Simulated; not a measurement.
**ZrOs: changes ranked by their effect on the pressure**

```yaml
crystal:
  lattice:
    - [3.26300, 0.00000, 0.00000]
    - [0.00000, 3.26300, 0.00000]
    - [0.00000, 0.00000, 3.26300]
  atoms:
    - { symbol: Zr, position: [0.50000, 0.50000, 0.50000] }
    - { symbol: Os, position: [0.00000, 0.00000, 0.00000] }
```

Atoms are numbered in the order listed.

The cell is COD entry 1523503, as deposited and not checked against the literature; nothing was relaxed.

Method: DFT, PBE, all-electron LAPW, scalar-relativistic.

The runs use a Γ-centred 13×13×13 k mesh, Fermi–Dirac smearing of 0.03 eV, basis error target 0.25 meV/atom, no spin polarisation.

Spin–orbit coupling is off unless a change turns it on.

In this reference run the pressure is 3.9 GPa (positive in compression). Each change below is made alone, on the same k mesh, with fractional coordinates held unless an atom is moved; x, y and z are the Cartesian axes.

Q: Order the changes by the shift of the pressure, most negative first.
A. xy engineering shear strain of +1 %
B. no relativity
C. functional pbesol
D. volume scaled by 1.025
E. volume scaled by 0.975
F. functional lda

A: F (-11.3 GPa), C (-7.0 GPa), D (-5.2 GPa), A (0.0 GPa), E (+6.0 GPa), B (+9.4 GPa).

Time and hardware: 7 timed runs behind this (inputs of 2 atoms) needed 20 s to 2.5 min of wall time each (median 48 s), on one thread of Arm Neoverse V2 or Intel Xeon 6975P-C (Granite Rapids), where recorded. Some hosts were shared, so the times are rough. The program was a development build.
